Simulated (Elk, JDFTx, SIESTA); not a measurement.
## CdS: 3 runs at one level of theory

```
Cd S
1.0
     0.00000    2.91650    2.91650
     2.91650    0.00000    2.91650
     2.91650    2.91650    0.00000
Cd S
1 1
Direct
  0.00000 0.00000 0.00000
  0.75000 0.75000 0.75000
```

Alike in all runs: task equation of state; functional PBEsol; k mesh 8 × 8 × 8; occupations fermi-dirac, width 0.05 eV; no spin polarisation; no spin-orbit coupling.

```tsv
program and potentials	plane-wave cutoff (eV)	notes	equilibrium volume (Å³/atom)	bulk modulus (GPa)
Elk, all-electron APW+lo, large basis	-	-	24.72	61.4
SIESTA, files PseudoDojo sr-pbesol-0.4.1-standard, DZP (energy shift 0.003 Ry; two zetas on semicore shells)	-	atomic basis	24.82	64.2
JDFTx, PseudoDojo-SR-PBEsol-0.4.1-standard with smoothed tails	1388	-	24.72	61.4
```

The equilibrium volume spans 24.72 (JDFTx, PseudoDojo-SR-PBEsol-0.4.1-standard with smoothed tails) to 24.82 Å³/atom (SIESTA, files PseudoDojo sr-pbesol-0.4.1-standard, DZP (energy shift 0.003 Ry; two zetas on semicore shells)), with all-electron results at 24.72. The bulk modulus spans 61.4 (JDFTx, PseudoDojo-SR-PBEsol-0.4.1-standard with smoothed tails) to 64.2 GPa (SIESTA, files PseudoDojo sr-pbesol-0.4.1-standard, DZP (energy shift 0.003 Ry; two zetas on semicore shells)), with all-electron results at 61.4. Rows in atomic bases carry the error of their basis and grid, which can be large.

The functional is the same throughout but for its coding, so the spread measures potentials, basis and numerics; runs on potential files found faulty are left out.

Wall time of the runs with 2 atoms in the input, where recorded: PBEsol equation of state in SIESTA, 2.8 min on one thread of Arm Neoverse V1. The times give a sense of scale. The hosts were shared, so the times are rough.
